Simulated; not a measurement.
## ZrSeS in 7 trial structures

ZrSeS was placed in 7 structures, taken from a database of computed structures, borrowed from other compounds or built from prototypes, and relaxed with PBEsol and then r2SCAN+rVV10 in a PAW code, symmetry kept. Energies are static, from a final single point; gaps are the least over its mesh and special points. Computed values for non-magnetic cells; some structures come from databases, others from prototypes and may be hypothetical.

```json
{"start": "AlClO type (No. 59)", "ends in": "Pmmn", "volume (Å³/atom)": "25.70", "energy, r2SCAN+rVV10 (meV/atom)": "100", "gap, r2SCAN+rVV10 (eV)": "1.33", "shaken (PBEsol)": "returns (6 atoms)"}
{"start": "YOF type (No. 166)", "ends in": "R-3m", "volume (Å³/atom)": "24.84", "energy, r2SCAN+rVV10 (meV/atom)": "9", "gap, r2SCAN+rVV10 (eV)": "0.77", "shaken (PBEsol)": "returns (6 atoms)"}
{"start": "database cell P3m1 (3 atoms)", "ends in": "P3m1", "volume (Å³/atom)": "24.23", "energy, r2SCAN+rVV10 (meV/atom)": "0", "gap, r2SCAN+rVV10 (eV)": "0.91", "shaken (PBEsol)": "returns (6 atoms)"}
{"start": "CaClF type (No. 129)", "ends in": "P4/nmm", "volume (Å³/atom)": "19.77", "energy, r2SCAN+rVV10 (meV/atom)": "163", "gap, r2SCAN+rVV10 (eV)": "0.93", "shaken (PBEsol)": "returns (6 atoms)"}
{"start": "NaBeAs type (No. 194)", "ends in": "P6_3/mmc", "volume (Å³/atom)": "18.67", "energy, r2SCAN+rVV10 (meV/atom)": "1256", "gap, r2SCAN+rVV10 (eV)": "metal", "shaken (PBEsol)": "falls 943 meV"}
{"start": "CrClO type (No. 59)", "ends in": "Pmmn", "volume (Å³/atom)": "25.71", "energy, r2SCAN+rVV10 (meV/atom)": "100", "gap, r2SCAN+rVV10 (eV)": "1.34", "shaken (PBEsol)": "returns (6 atoms)"}
{"start": "LiBeP type (No. 129)", "ends in": "P4/nmm", "volume (Å³/atom)": "20.32", "energy, r2SCAN+rVV10 (meV/atom)": "367", "gap, r2SCAN+rVV10 (eV)": "0.35", "shaken (PBEsol)": "falls 303 meV"}
```
Energies count from the lowest cell; the last column tells what a randomly displaced small cell does when relaxed without symmetry, which tests only the distortions that fit it.

Of the symmetric cells the lowest is the one started from database cell P3m1 (3 atoms), which ends in P3m1 (No. 156), 9 meV an atom below the next (YOF type (No. 166)). With PBEsol some shaken cells land within 15 meV an atom of the lowest symmetric one. Other structures, not tried here, could lie lower.

The start from AlClO type (No. 59) relaxes into the same structure as CrClO type (No. 59). The falls are PBEsol's, in meV an atom on the shaken cell's own mesh; a cell that falls isn't a minimum, and its place in the table may change once it distorts.

The cells in order of energy (the first three):
- database cell P3m1 (3 atoms): P3m1, 24.23 Å³ an atom. Zr has 3 S at 2.56 Å and 3 Se at 2.69 Å; Se has 3 Zr at 2.69 Å; S has 3 Zr at 2.56 Å.
- YOF type (No. 166): R-3m, 24.84 Å³ an atom. Zr has 3 S at 2.56 Å and 3 Se at 2.70 Å; Se has 3 Zr at 2.70 Å; S has 3 Zr at 2.56 Å.
- CrClO type (No. 59): Pmmn, 25.71 Å³ an atom. Zr has 2 Se at 2.55 Å and 4 S at 2.59–2.71 Å; Se has 2 Zr at 2.55 Å; S has 4 Zr at 2.59–2.71 Å.

The lowest symmetric cell:
```xyz
3
Lattice="3.7307 0.0000 0.0000 -1.8654 3.2309 0.0000 0.0000 0.0000 6.0305" Properties=species:S:1:pos:R:3 pbc="T T T"
Zr    1.8654    1.0770    0.0769
Se    0.0000    2.1539    4.4880
S     0.0000    0.0000    1.4656
```

The runs are scalar-relativistic, without spin-orbit coupling.

Wall-clock times with 3 to 6 atoms in the input: r2SCAN+rVV10 single point (7 runs), 22 to 71 s each; PBEsol relaxation (14 runs), 29 s to 11 min each; r2SCAN+rVV10 relaxation (7 runs), 77 s to 5 min each. They ran on 2 threads of various AMD EPYC, Arm Neoverse and Intel Xeon processors. Launch command: `dft run input.yaml --threads 2 --pin off --max-ram 2211MiB --backend cpu --events-out ev --progress --plain --runs-dir out`. The times give a sense of scale, and aren't a controlled comparison. The hosts were shared, and the program was a development build.
